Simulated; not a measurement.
# YGa2 (P6/mmm): electronic heat capacity and spin susceptibility from the density of states

Computed with DFT r2SCAN, scalar-relativistic, plane waves, PAW.

Plane waves to 500 eV, a k mesh through Γ of 12×12×10 on the computed 3-atom cell and Gaussian smearing (0.10 eV); no spin polarisation.

Relaxed cell: P6/mmm, a = 4.173 Å, b = 4.173 Å, c = 4.142 Å, α = 90.00°, β = 90.00°, γ = 120.00°, 3 atoms in the primitive cell. Whether it is the stable form of this composition wasn't checked.

The density of states at the Fermi level is 1.088 states/eV in the cell of 3 atoms (1 formula unit; both spins, tetrahedra on a 18×18×15 mesh).

Question: What Sommerfeld coefficient and Pauli susceptibility does this give?

Answer: Per formula unit N(E_F) = 1.088 states/eV. γ = (π²/3) k_B² N(E_F) N_A = 2.357 mJ/(mol K²) per state/eV, so γ = 2.6 mJ/(mol K²), a mole of formula units. χ_P = μ_B² N(E_F) N_A = 3.23×10⁻⁵ emu/mol per state/eV gives 3.5×10⁻⁵ emu/mol. This is the bare band result: a measured γ of the same phase is as a rule larger by a factor 1 + λ from phonons and spin fluctuations, the spin part of χ is larger by the Stoner factor, and a measured χ also holds orbital and core terms. N(E_F) at one energy is sensitive to the mesh where the density of states has sharp peaks.

Time and hardware: the r2SCAN single point behind this (3 atoms in its input) took 95 s on one thread (processor not recorded). Command: `dft run input.yaml --threads 1 --pin off --max-ram 2560MiB --backend cpu --events-out ev --progress --plain --runs-dir out`. The program was a development build.
